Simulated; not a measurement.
**Ti3AlC under pressure: fit and missing row**

Ti3AlC, Pm-3m, a = 4.141 Å. The structure is a Materials Project entry; whether it is the stable form wasn't checked. The program: PBEsol, PAW, 420 eV, Γ-centred 8×8×8 mesh on 5 atoms, Gaussian smearing 0.10 eV; no spin polarisation. Cell and atoms are relaxed at each pressure, and no other structure is tried, so the rows at high pressure may lie past a change of phase.

| V (Å³/atom) | P (GPa) |
| --- | --- |
| ? | 59.97 |
| 12.347 | 30.00 |
| 13.126 | 14.95 |
| 13.576 | 7.97 |
| 13.947 | 3.01 |
| 14.200 | -0.03 |
| 14.472 | -3.01 |

Q: Take V0 = 14.200 Å³/atom, count pressures from its P0 = -0.03 GPa, fit the third-order Birch–Murnaghan form to the other rows, and predict the missing volume.

A: With the Eulerian strain f = ½[(V0/V)^(2/3) − 1] and y = (P − P0)/[3f(1 + 2f)^(5/2)], the form is the line y = B0 + 1.5 B0 (B0′ − 4) f. Rows (f, y): 0.04885, 162.3; 0.02692, 162.7; 0.01521, 162.7; 0.00603, 163.1; -0.00628, 163.3. Means f = 0.01815, y = 162.82; Σ(Δf)² = 0.001772, ΣΔfΔy = -0.03178; the slope is their ratio. y = 163.1 − 17.94 f GPa, so B0 = 163.1 GPa and B0′ = 4 + 2 × (-17.94)/(3 × 163.1) = 3.93. P = 59.97 GPa is met at f = 0.08396 (y = 161.59), so V = V0 (1 + 2f)^(−3/2) = 11.250 Å³/atom. The run gave 11.246 Å³/atom, so the fit is 0.004 Å³/atom too high, a small miss on the scale of the series. The form still works here, 91 % of the fitted range beyond its end.

The mesh isn't the same in all rows (8×8×8, 10×10×10).

Cost: 7 of the runs behind this (inputs of 5 atoms) took 8.4 to 21 s of wall time each (median 14 s), on 1 to 2 threads of Arm Neoverse V2 or Intel Xeon Platinum 8375C (Ice Lake). For example: PBEsol cell relaxation, 8.4 s on 2 threads. Launch command of the longest: `dft run input.yaml --threads 1 --pin off --max-ram 2560MiB --backend cpu --events-out ev --progress --plain --runs-dir out`. The hosts were shared with other jobs. The program was a development build.
